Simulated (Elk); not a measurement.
**Band structure of PrFe2**

```
Pr Fe
1.0
     0.00000    3.74134    3.74134
     3.74134    0.00000    3.74134
     3.74134    3.74134    0.00000
Pr Fe
2 4
Cartesian
  3.7413 3.7413 3.7413
  5.6120 5.6120 5.6120
  0.9353 0.9353 0.9353
  0.9353 2.8060 2.8060
  2.8060 0.9353 2.8060
  2.8060 2.8060 0.9353
```

Atom numbers follow the list: Pr1, Pr2, Fe3, Fe4, Fe5, Fe6.

The conventional cell has a = 7.483 Å, b = 7.483 Å, c = 7.483 Å, α = 90.00°, β = 90.00°, γ = 90.00°. Pr (atom 1) has 12 Fe at 3.10 Å and 4 Pr at 3.24 Å as nearest neighbours. Fe (atom 3) is surrounded by 6 Fe at 2.65 Å.

Structure from Materials Project entry mp-2373 (possibly hypothetical), not relaxed further.

Where the f shell is localised, expect the real compound to differ from this run without U.

Runs of this kind can end on a higher state of the open shell or of the magnetic order, so this needn't be the ground state of the method.

Spin–orbit coupling is left out, though it moves levels of the heavy atoms by tenths of an eV or more.

Computed with DFT, PBE, all-electron APW+lo, Dirac cores, scalar-relativistic bands (Elk 11.2.3 with local patches).

The runs use a Γ-centred 6×6×6 k mesh, Fermi–Dirac smearing of 0.0544 eV, R·Kmax = 7.5 on the mean sphere radius, lmax = 10, spin-polarised from start moments Pr1 down, Pr2 down, Fe3 up, Fe4 up, Fe5 up, Fe6 up, ending with a cell moment of 3.59 μB; no run of a second program bears this one out, and levels, gaps and moments can depend on Elk's basis and start.

Points in fractions of the reciprocal vectors of this cell: Γ (0, 0, 0), X (0.5, 0, 0.5), U (0.625, 0.25, 0.625), K (0.375, 0.375, 0.75), L (0.5, 0.5, 0.5), W (0.5, 0.25, 0.75). The path joins them by straight lines in the order Γ–X–U–K–Γ–L–W–X; legs that retrace an earlier one aren't tabulated. Energies are in eV from the Fermi level.

Question: Metal or insulator at this level of theory?

Answer: No gap opens: metallic or semimetallic.

Question: Tabulate bands 42 to 49 of the spin-up channel, counted from the lowest band of the run, along the path.

Answer: 
```tsv
k (1/Å)	point	band 42	band 43	band 44	band 45	band 46	band 47	band 48	band 49
0.00	Γ	-1.42	-0.69	-0.69	-0.36	-0.36	-0.36	0.47	0.75
0.12		-1.42	-0.77	-0.52	-0.44	-0.43	-0.21	0.25	0.61
0.24		-1.43	-0.89	-0.62	-0.62	-0.51	0.08	0.15	0.27
0.36		-1.42	-0.99	-0.96	-0.84	-0.84	-0.07	0.41	0.52
0.48		-1.43	-1.40	-1.08	-1.05	-1.05	-0.24	0.73	0.87
0.60		-1.50	-1.42	-1.20	-1.20	-1.18	-0.17	0.95	0.96
0.72		-1.62	-1.38	-1.27	-1.27	-1.26	0.12	0.92	0.97
0.84	X	-1.69	-1.33	-1.33	-1.29	-1.29	0.54	0.54	0.98
0.94		-1.65	-1.39	-1.32	-1.31	-1.22	0.41	0.61	0.97
1.04		-1.59	-1.45	-1.37	-1.30	-1.13	0.16	0.76	0.94
1.14	U	-1.57	-1.47	-1.46	-1.27	-1.03	-0.09	0.89	0.92
1.24		-1.56	-1.50	-1.46	-1.24	-0.98	-0.12	0.78	1.02
1.34		-1.57	-1.53	-1.44	-1.20	-0.93	-0.11	0.68	1.07
1.45		-1.57	-1.53	-1.44	-1.20	-0.93	-0.11	0.68	1.06
1.55		-1.56	-1.50	-1.46	-1.24	-0.98	-0.12	0.78	1.01
1.65	K	-1.57	-1.47	-1.46	-1.27	-1.03	-0.09	0.89	0.92
1.76		-1.57	-1.53	-1.48	-1.23	-0.90	-0.29	0.85	1.00
1.87		-1.57	-1.50	-1.32	-1.18	-0.79	-0.42	0.79	0.96
1.98		-1.53	-1.52	-1.11	-1.10	-0.69	-0.47	0.69	0.82
2.10		-1.49	-1.46	-0.95	-0.87	-0.62	-0.37	0.52	0.58
2.21		-1.43	-1.33	-0.77	-0.58	-0.57	-0.11	0.25	0.28
2.32		-1.42	-0.97	-0.58	-0.55	-0.20	-0.07	-0.02	0.27
2.43		-1.42	-0.75	-0.61	-0.42	-0.30	-0.29	0.26	0.61
2.54	Γ	-1.42	-0.69	-0.69	-0.36	-0.36	-0.36	0.47	0.75
2.66		-1.43	-0.70	-0.69	-0.36	-0.30	-0.30	0.22	0.60
2.78		-1.44	-0.86	-0.86	-0.36	-0.36	-0.03	-0.03	0.35
2.91		-1.44	-1.07	-1.07	-1.05	-0.36	0.24	0.30	0.30
3.03		-1.45	-1.45	-1.19	-1.19	-0.36	0.30	0.52	0.53
3.15		-1.45	-1.45	-1.23	-1.23	-0.36	0.45	0.59	0.60
3.27	L	-1.45	-1.45	-1.23	-1.23	-0.36	0.53	0.60	0.60
3.37		-1.47	-1.45	-1.23	-1.23	-0.42	0.33	0.64	0.65
3.47		-1.53	-1.46	-1.25	-1.23	-0.56	0.03	0.72	0.76
3.57		-1.55	-1.46	-1.33	-1.23	-0.73	-0.17	0.76	0.90
3.66		-1.57	-1.51	-1.45	-1.22	-0.86	-0.17	0.72	1.02
3.76		-1.58	-1.51	-1.44	-1.17	-0.98	0.00	0.56	1.11
3.86	W	-1.60	-1.46	-1.46	-1.09	-1.09	0.28	0.28	1.15
3.97		-1.60	-1.45	-1.45	-1.12	-1.12	0.31	0.32	1.13
4.07		-1.63	-1.42	-1.42	-1.18	-1.18	0.40	0.40	1.08
4.18		-1.67	-1.37	-1.37	-1.25	-1.25	0.49	0.50	1.02
4.28	X	-1.69	-1.33	-1.33	-1.29	-1.29	0.54	0.54	0.98
```

Timing: the Elk run behind this (6 atoms in its input) took 13 min (wall time) on 2 threads (processor not recorded).
